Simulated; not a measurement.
**CdSe (Cadmoselite): the effect of functional**

Crystal: CdSe (Cadmoselite).

```
Cd Se
1.0
     4.24188    0.00000    0.00000
    -2.12094    3.67358    0.00000
     0.00000    0.00000    6.92512
Cd Se
2 2
Cartesian
  2.1209 1.2245 3.4626
  0.0000 2.4491 0.0000
  2.1209 1.2245 6.1287
  0.0000 2.4491 2.6662
```

The cell isn't the ideal one: volume scaled by 0.96.

Alike in all runs:

```yaml
Program: an electronic-structure code
Task: single point
Potentials_or_basis: all-electron LAPW, scalar-relativistic
Cutoff: 266 eV (chosen from the basis error)
Basis_error_allowed: 0.002 eV/atom
k_mesh: 7 × 7 × 4
Occupations: fermi-dirac, width 0.05 eV
Spin: no spin polarisation
```

```tsv
functional	gap on the mesh (eV)	pressure (GPa)	largest force (eV/Å)
LDA	0.51	0.4	0.30
PBEsol	?	?	?
r2SCAN	1.30	4.2	0.32
```

Question: What does the run with functional PBEsol give?

Answer: gap on the mesh 0.66 eV; pressure 2.5 GPa; largest force 0.31 eV/Å.

Wall time of the runs with 4 atoms in the input: LDA single point, 28 s; PBEsol single point, 39 s; r2SCAN single point, 44 s. They ran on 2 threads of AMD EPYC 7R43 (Zen 3). This isn't a like-for-like benchmark. The hosts were shared with other jobs. The program was a development build.
